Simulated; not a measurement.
**Si2Mo (I4/mmm): relaxation of cell and ions in Python**

What cell does Si2Mo (I4/mmm) relax to? Wanted for Si2Mo (I4/mmm): a relaxation of cell and ions.

All numbers are computed with an electronic-structure code, driven from Python. Level of theory: DFT PBEsol, plane waves, PAW.

**The experiment to reproduce.**

“Giant magnetoresistance, Fermi surface topology, Shoenberg effect and vanishing quantum oscillations in type-II Dirac semimetal candidates MoSi2 and WSi2”, 2022, arxiv:2202.05362 reports, for a powder of Si2Mo: lattice constant a 3.20519 Å; lattice constant c 7.84461 Å.

The runs below are set against these values where they give the same quantity.

## (1) The structure

It takes space group I4/mmm (No. 139, tetragonal). Conventional cell: a = 3.200 Å, b = 3.200 Å, c = 7.861 Å, α = 90.00°, β = 90.00°, γ = 90.00°. Si (site symmetry 4mm) has 5 Si at 2.61 to 2.63 Å and 5 Mo at 2.62 Å as nearest neighbours. Mo (site symmetry 4/mmm) is surrounded by 10 Si at 2.62 Å.

The script reads POSCAR_si2mo:

```text
Si2Mo
1.0
  -1.60000000    1.60000000    3.93050000
   1.60000000   -1.60000000    3.93050000
   1.60000000    1.60000000   -3.93050000
Si Mo
2 1
Direct
   0.33300000    0.33300000    0.00000000
   0.66700000    0.66700000    0.00000000
   0.00000000    0.00000000    0.00000000
```

## (2) Script

File vcrelax_si2mo.py:

```python
"""Relax cell and ions of Si2Mo."""

import dft as az
from ase import Atoms
from ase.data import atomic_numbers
from ase.io import read
from ase.io import write
import numpy as np
import spglib

config = {
    "functional": "PBEsol",
    "smearing_width": 0.15,
    "force_tol": 0.02,
}

def edges_and_angles(cell):
    cell = np.asarray(cell)
    a, b, c = np.linalg.norm(cell, axis=1)
    cosines = cell[1] @ cell[2] / (b * c), cell[0] @ cell[2] / (a * c), cell[0] @ cell[1] / (a * b)
    return (a, b, c, *np.degrees(np.arccos(cosines)))


def main() -> None:
    atoms = read("POSCAR_si2mo", format="vasp")
    cell = az.Crystal.from_ase(atoms)

    # every cell quantity that the symmetry leaves free
    calculation = (
        cell.calculation()
        .functional(config["functional"])
        .basis(17 * az.Ha)
        .kpoints(13)
        .occupations(az.OccupationsMethod.METHFESSEL_PAXTON, width=config["smearing_width"])  # smearing steadies the SCF of a metal
        .relax(force_tolerance=config["force_tol"], cell=True)
    )
    steps = []


    def collect(event):
        if event["event"] == "relax_step":
            steps.append(event["data"])


    done = calculation.session().plan().execute(on_event=collect)
    report = done.report
    for s in steps:
        flag = "" if s["accepted"] else "  (rejected)"
        print("step %2d  E = %.5f eV  largest force component = %.4f eV/A%s" % (s["step"], s["lagrangian_ev"], s["allowed_force_max_ev_ang"], flag))

    first, last = steps[0], steps[-1]
    symbols = [site.symbol for site in done.lattice.sites]
    print(f"energy gained {first['lagrangian_ev'] - last['lagrangian_ev']:.4f} eV in {len(steps) - 1} steps")
    for label, vectors in (("before", first["cell_ang"]), ("after", done.lattice.cell_ang)):
        print(label, "a b c (A) {:.4f} {:.4f} {:.4f}  angles {:.2f} {:.2f} {:.2f}".format(*edges_and_angles(vectors)), f" V = {abs(np.linalg.det(vectors)):.3f} A^3")
    print("final stress xx yy zz (GPa, compression positive):", np.round(np.diag(report["stress_gpa"]), 3) + 0.0)

    relaxed = Atoms(symbols, positions=[site.position_ang for site in done.lattice.sites], cell=done.lattice.cell_ang, pbc=True)
    write("relaxed.vasp", relaxed, format="vasp")

    change = np.array(last["positions_ang"]) @ np.linalg.inv(last["cell_ang"]) - np.array(first["positions_ang"]) @ np.linalg.inv(first["cell_ang"])
    moved = np.linalg.norm(change @ np.array(last["cell_ang"]), axis=1)
    print("displacement within the cell, strain taken out (A):", " ".join(f"{s}:{d:.3f}" for s, d in zip(symbols, moved)))

    fractions = [site.position_frac for site in done.lattice.sites]
    numbers = [atomic_numbers[s] for s in symbols]
    for tolerance in (1e-3, 1e-2, 1e-1):
        print(f"space group at {tolerance} A:", spglib.get_spacegroup((done.lattice.cell_ang, fractions, numbers), symprec=tolerance))

    print("%-22s %14.5f eV" % ("F = E - TS", report["free_energy_ev"]))
    print("%-22s %14.5f eV" % ("E", report["internal_energy_ev"]))
    print("%-22s %14.5f eV" % ("Harris-Foulkes", report["harris_foulkes_ev"]))
    print("%-22s %14.5f eV" % ("Fermi level", report["fermi_energy_ev"]))

    print(len(report["kpoints_frac"]), "irreducible k-points (fractions, weight)")
    for k, weight in list(zip(report["kpoints_frac"], report["kweights"]))[:12]:
        print("  {:8.4f} {:8.4f} {:8.4f}".format(*k), f"{weight:10.6f}")


if __name__ == "__main__":
    main()
```

## (3) The calls as engine input

The package turns the script's settings into the engine's input:

```yaml
crystal:
  lattice:
    - [-1.6, 1.6, 3.9305]
    - [1.6, -1.6, 3.9305]
    - [1.6, 1.6, -3.9305]
  atoms:
    - { symbol: Si, position: [0.333, 0.333, 0.0] }
    - { symbol: Si, position: [0.667, 0.667, 0.0] }
    - { symbol: Mo, position: [0.0, 0.0, 0.0] }
basis:
  ecutwfc: 462.593566181796
kpoints:
  mp_grid:
    grid: [13, 13, 13]
hamiltonian:
  xc: pbesol
scf:
  occupations:
    method: methfessel_paxton
    width: 0.15
relax:
  f_tol: 0.02
  cell: {}
```

## (4) The run

Launch:

```bash
$ python vcrelax_si2mo.py
```

Standard output:

```text
step  1  E = -6142.25744 eV  largest force component = 0.3314 eV/A
step  2  E = -6142.26651 eV  largest force component = 0.0245 eV/A
step  3  E = -6142.26708 eV  largest force component = 0.0072 eV/A
step  4  E = -6142.26710 eV  largest force component = 0.0016 eV/A
step  5  E = -6142.26707 eV  largest force component = 0.0015 eV/A
energy gained 0.0096 eV in 4 steps
before a b c (A) 4.5353 4.5353 4.5353  angles 138.68 138.68 59.86  V = 40.248 A^3
after a b c (A) 4.5145 4.5145 4.5145  angles 138.62 138.62 59.96  V = 39.797 A^3
final stress xx yy zz (GPa, compression positive): [ 0.013  0.013 -0.039]
displacement within the cell, strain taken out (A): Si:0.016 Si:0.016 Mo:0.000
space group at 0.001 A: I4/mmm (139)
space group at 0.01 A: I4/mmm (139)
space group at 0.1 A: I4/mmm (139)
F = E - TS                -6142.26707 eV
E                         -6142.26712 eV
Harris-Foulkes            -6142.26707 eV
Fermi level                  16.09788 eV
196 irreducible k-points (fractions, weight)
    0.0000   0.0000   0.0000   0.000455
    0.0000   0.0000   0.0769   0.001821
    0.0000   0.0000   0.1538   0.001821
    0.0000   0.0000   0.2308   0.001821
    0.0000   0.0000   0.3077   0.001821
    0.0000   0.0000   0.3846   0.001821
    0.0000   0.0000   0.4615   0.001821
    0.0000   0.0769   0.0000   0.003641
    0.0000   0.0769   0.0769   0.007283
    0.0000   0.0769   0.1538   0.007283
    0.0000   0.0769   0.2308   0.007283
    0.0000   0.0769   0.3077   0.007283
```

It took 31 s on 1 thread of Arm Neoverse V2, shared host; peak memory 0.54 GiB.

It wrote relaxed.vasp:

```text
Si Mo
 1.0000000000000000
    -1.5950569687932745    1.5950569687932745    3.9105423697543711
     1.5950569687932745   -1.5950569687932745    3.9105423697543711
     1.5950569687932745    1.5950569687932745   -3.9105423697543711
 Si  Mo
   2   1
Cartesian
 -0.0000000000000000  0.0000000000000000  2.6205106951553350
 -0.0000000000000000  0.0000000000000000  5.2005740443534085
  0.0000000000000000 -0.0000000000000000 -0.0000000000000000
```

## (5) Size and end state of the run

From the engine's report, whether the script printed it or not:

```tsv
item	value
SCF cycles in all	22
k-points solved	196
plane waves	897
bands	15
valence electrons	22
free energy (eV)	-6142.26707
Fermi level (eV)	16.098
lowest empty less highest filled level on the mesh, by band count (eV)	-0.881
pressure (GPa; positive when compressed)	0.00
```

## (6) The relaxation, step by step

Step by step:

```csv
step,energy from step 1 (eV/cell),largest force component (eV/Å),pressure (GPa),volume (Å³)
1,0.0000,0.3314,-2.74,40.25
2,-0.0091,0.0245,0.98,39.62
3,-0.0096,0.0072,0.01,39.80
4,-0.0097,0.0016,0.00,39.80
5,-0.0096,0.0015,0.00,39.80
```

Step 1 is the start. Step 5 repeats the geometry before it on a plane-wave basis chosen anew for that cell, so its energy need not be comparable with the rows above.

Lengths and angles in the start's conventional setting:

|  | before | after | change |
| --- | --- | --- | --- |
| a (Å) | 3.200 | 3.190 | -0.3 % |
| b (Å) | 3.200 | 3.190 | -0.3 % |
| c (Å) | 7.861 | 7.821 | -0.5 % |
| volume (Å³/atom) | 13.42 | 13.27 | -1.1 % |
| shortest distance (Å) | 2.612 | 2.580 | -1.2 % |
| space group (0.01 Å) | I4/mmm | I4/mmm | same |

The run keeps the 16 symmetry operations of the start, so it could not have lowered the symmetry.

## (7) Summary of results

| quantity | value |
| --- | --- |
| free energy | -6142.2671 eV (-2047.4224 eV/atom) |
| moves of the relaxation | 3 |
| energy gained (ahead of the last change of basis) | 3.2 meV/atom |
| last largest force component | 0.0015 eV/Å |
| relaxed conventional cell | a = 3.190 Å, b = 3.190 Å, c = 7.821 Å, α = 90.00°, β = 90.00°, γ = 90.00° |
| space group at the end | I4/mmm |

Measured lattice constant a of Si2Mo: 3.20519 Å (powder; “Giant magnetoresistance, Fermi surface topology, Shoenberg effect and vanishing quantum oscillations in type-II Dirac semimetal candidates MoSi2 and WSi2”, 2022, arxiv:2202.05362). This calculation gives 3.190 Å (-0.5 %). A measured lattice constant c of Si2Mo is 7.84461 Å (powder; “Giant magnetoresistance, Fermi surface topology, Shoenberg effect and vanishing quantum oscillations in type-II Dirac semimetal candidates MoSi2 and WSi2”, 2022, arxiv:2202.05362); the calculated 7.821 Å misses it by -0.3 %. That is the cell relaxed with PBEsol, without thermal expansion or zero-point motion. Over 3 moves the cell shrank by 1.1 % in volume, and the space group stayed I4/mmm. The negative TS is no error: cold and Methfessel-Paxton smearing have a generalised entropy. An absolute Fermi energy rests on an arbitrary zero of the periodic potential and has no direct meaning. Energies along a relaxation are free energies. Rows at an unchanged volume are solved on a plane-wave basis chosen afresh for that cell, so the energy jumps there and such rows are no steps of the walk. Edges and angles that the script prints are those of the cell as typed, here a primitive one.
